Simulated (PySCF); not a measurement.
AlP under changes of volume

One of the cells (20.246 Å³/atom); the others are scaled copies at fixed shape and fractional positions:

```xyz
2
Lattice="0.0000 2.7255 2.7255 2.7255 0.0000 2.7255 2.7255 2.7255 0.0000" Properties=species:S:1:pos:R:3 pbc="T T T"
P     4.0882    4.0882    4.0882
Al    0.0000    0.0000    0.0000
```

- Program: PySCF 2.14.0
- Functional: PBEsol
- Potentials or basis: DZVP-MOLOPT-SR/GTH-PBE (potentials made for PBE)
- k mesh: 7 × 7 × 7
- Occupations: fermi-dirac, width 0.05 eV
- Spin: no spin polarisation

| volume (Å³/atom) | energy over the lowest point (meV/atom) | gap on the mesh (eV) |
| --- | --- | --- |
| 19.031 | 44.48 | 1.45 |
| 19.436 | 25.25 | 1.50 |
| 19.841 | 11.78 | 1.54 |
| 20.246 | 3.53 | 1.57 |
| 20.651 | 0.00 | 1.61 |
| 21.056 | 0.76 | 1.64 |
| 21.461 | ? | ? |

Problem. What does the run at 21.461 Å³/atom give?

Solution. Energy over the lowest point 5.40 meV/atom; gap on the mesh 1.67 eV.

Worked out: A Birch-Murnaghan fit of order 3 (a polynomial in V^(-2/3)) to the other rows has its minimum at 20.78 Å³/atom with B0 = V·E''(V) = 84 GPa and B' = 4.0. It gives 5.40 meV/atom at 21.461 Å³/atom, against the run's 5.40. A straight line through the other rows of the gap, of slope 1.85 eV per unit of ln V, extrapolates to 1.68 eV, against the run's 1.67.

Energies are extrapolated to zero smearing.

Caveats: the potentials were made for another functional, which shifts forces and pressure; an odd mesh through Γ misses points on the zone boundary, where band edges often lie; the basis of atomic orbitals isn't converged, which shifts pressures, moduli and gaps.

Timing: 7 timed runs behind this (inputs of 2 atoms) took 31 to 33 s of wall time each (median 32 s), on 4 threads of Arm Neoverse V1. The hosts were shared, so the times are rough.
